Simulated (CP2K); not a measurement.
Set up this calculation in CP2K 2026.2, as the native input.

```yaml
Task: band structure
Functional: r2SCAN
Potentials_or_basis: POTENTIAL_UZH Si GTH-SCAN-q4, O GTH-SCAN-q6; TZVP-MOLOPT-SCAN-GTH basis
Density_cutoff: 11565 eV
k_mesh: 6 × 6 × 5
Occupations: fermi-dirac, width 0.1 eV
Spin: no spin polarisation
SCF_solver: diagonalisation with k points
Quickstep_method: GPW
EPS_DEFAULT: 1.0E-10
EPS_SCF: 1.0E-6
MAX_SCF: 100
SCF_GUESS: ATOMIC
k_points_reduced_by_the_point_group: yes
Mesh_centred_on_Gamma: yes
CHOLESKY: OFF
EPS_EIGVAL: 1.0E-7
MIXING_METHOD: BROYDEN_MIXING
MIXING_ALPHA: 0.4
NBUFFER: 8
NGRIDS: 5
Basis_sets: Si TZVP-MOLOPT-SCAN-GTH-q4, O TZVP-MOLOPT-SCAN-GTH-q6
Potentials: Si GTH-SCAN-q4 of POTENTIAL_UZH, O GTH-SCAN-q6 of POTENTIAL_UZH
ADDED_MOS: "[24]"
Points_a_segment_of_the_path_NPOINTS: 8
Bands_added_on_the_path: 2
MPI_ranks: 3
REL_CUTOFF_Ry: 60 Ry
MIXING_BETA_1/bohr: 1.5 1/bohr
CUTOFF_of_the_grids: 850 Ry
```

The system is SiO2.

```xyz
9
Lattice="4.9166 0.0000 0.0000 -2.4583 4.2579 0.0000 0.0000 0.0000 5.4316" Properties=species:S:1:pos:R:3 pbc="T T T"
Si    2.3049    0.0000    3.6211
Si    1.3058    2.2618    0.0000
Si   -1.1524    1.9961    1.8105
O     3.2409    0.6154    2.4561
O     2.7632    2.4989    0.6455
O     1.3708    1.1435    4.2666
O     0.3049    1.7589    1.1650
O     0.7826    3.6424    4.7861
O    -1.0875    3.1144    2.9756
```

The cell comes from a database or a generator and needn't be the stable form of this composition.

The input as run:

sio2_bands.inp

```
&GLOBAL
  PROJECT sio2_bands
  RUN_TYPE ENERGY_FORCE
  PRINT_LEVEL LOW
&END GLOBAL
&FORCE_EVAL
  METHOD QS
  STRESS_TENSOR ANALYTICAL
  &DFT
    BASIS_SET_FILE_NAME BASIS_MOLOPT_UZH
    POTENTIAL_FILE_NAME POTENTIAL_UZH
    &MGRID
      CUTOFF 850
      REL_CUTOFF 60
      NGRIDS 5
    &END MGRID
    &QS
      METHOD GPW
      EPS_DEFAULT 1.0E-10
    &END QS
    &KPOINTS
      SCHEME MONKHORST-PACK 6 6 5
      GAMMA_CENTERED T
      SYMMETRY T
      SYMMETRY_BACKEND SPGLIB
    &END KPOINTS
    &SCF
      SCF_GUESS ATOMIC
      EPS_SCF 1.0E-6
      MAX_SCF 100
      ADDED_MOS 24
      CHOLESKY OFF
      EPS_EIGVAL 1.0E-7
      &DIAGONALIZATION ON
        ALGORITHM STANDARD
      &END DIAGONALIZATION
      &MIXING ON
        METHOD BROYDEN_MIXING
        ALPHA 0.4
        BETA 1.5
        NBUFFER 8
      &END MIXING
      &SMEAR ON
        METHOD FERMI_DIRAC
        ELECTRONIC_TEMPERATURE [K] 1160.452
      &END SMEAR
    &END SCF
    &XC
      &XC_FUNCTIONAL
        &MGGA_X_R2SCAN
        &END MGGA_X_R2SCAN
        &MGGA_C_R2SCAN
        &END MGGA_C_R2SCAN
      &END XC_FUNCTIONAL
    &END XC
    &PRINT
      &KPOINTS ON
      &END KPOINTS
      &MULLIKEN ON
      &END MULLIKEN
      &MO ON
        ENERGIES T
        OCCUPATION_NUMBERS T
        &EACH
          QS_SCF 0
        &END EACH
        ADD_LAST NUMERIC
      &END MO
      &BAND_STRUCTURE
        FILE_NAME bands.bs
        ADDED_MOS 2
        &KPOINT_SET
          UNITS B_VECTOR
          NPOINTS 8
          SPECIAL_POINT GAMMA 0.00000000 0.00000000 0.00000000
          SPECIAL_POINT M 0.50000000 0.00000000 0.00000000
          SPECIAL_POINT K 0.33333333 0.33333333 0.00000000
          SPECIAL_POINT GAMMA 0.00000000 0.00000000 0.00000000
          SPECIAL_POINT A 0.00000000 0.00000000 0.50000000
          SPECIAL_POINT L 0.50000000 0.00000000 0.50000000
          SPECIAL_POINT H 0.33333333 0.33333333 0.50000000
          SPECIAL_POINT A 0.00000000 0.00000000 0.50000000
        &END KPOINT_SET
        &KPOINT_SET
          UNITS B_VECTOR
          NPOINTS 8
          SPECIAL_POINT L 0.50000000 0.00000000 0.50000000
          SPECIAL_POINT M 0.50000000 0.00000000 0.00000000
        &END KPOINT_SET
        &KPOINT_SET
          UNITS B_VECTOR
          NPOINTS 8
          SPECIAL_POINT K 0.33333333 0.33333333 0.00000000
          SPECIAL_POINT H 0.33333333 0.33333333 0.50000000
        &END KPOINT_SET
      &END BAND_STRUCTURE
    &END PRINT
  &END DFT
  &SUBSYS
    &CELL
      A 4.9165578074 0.0000000000 0.0000000000
      B -2.4582789037 4.2578639604 0.0000000000
      C 0.0000000000 0.0000000000 5.4316252501
      PERIODIC XYZ
    &END CELL
    &COORD
      SCALED
      Si  0.4687982300 0.0000000000 0.6666666667
      Si  0.5312017700 0.5312017700 0.0000000000
      Si  0.0000000000 0.4687982300 0.3333333333
      O   0.7314397900 0.1445383600 0.4521804000
      O   0.8554616400 0.5869014300 0.1188470667
      O   0.4130985700 0.2685602100 0.7855137333
      O   0.2685602100 0.4130985700 0.2144862667
      O   0.5869014300 0.8554616400 0.8811529333
      O   0.1445383600 0.7314397900 0.5478196000
    &END COORD
    &KIND Si
      BASIS_SET TZVP-MOLOPT-SCAN-GTH-q4
      POTENTIAL GTH-SCAN-q4
    &END KIND
    &KIND O
      BASIS_SET TZVP-MOLOPT-SCAN-GTH-q6
      POTENTIAL GTH-SCAN-q6
    &END KIND
    &PRINT
      &ATOMIC_COORDINATES ON
      &END ATOMIC_COORDINATES
      &CELL ON
      &END CELL
      &SYMMETRY ON
      &END SYMMETRY
    &END PRINT
  &END SUBSYS
  &PRINT
    &FORCES ON
    &END FORCES
    &STRESS_TENSOR ON
    &END STRESS_TENSOR
  &END PRINT
&END FORCE_EVAL
```

Potentials or basis: POTENTIAL_UZH Si GTH-SCAN-q4, O GTH-SCAN-q6; TZVP-MOLOPT-SCAN-GTH basis.

The run is started by

```bash
$ OMP_NUM_THREADS=1 mpirun -n 3 cp2k.psmp -i sio2_bands.inp -o sio2_bands.out
```

It gave:

```
Pressure                : -0.6 GPa
Largest force           : 0.063 eV/Å
Band gap along the path : 6.56 eV, indirect (least direct gap 6.86 eV)
Mulliken charges        : Si +1.19; O -0.60 e
```

Caveat: Mulliken charges move with the basis; the basis of atomic orbitals isn't converged, which shifts pressures, moduli and gaps.

It took 50 s on 3 MPI ranks on Arm Neoverse V2, with other jobs on the host.
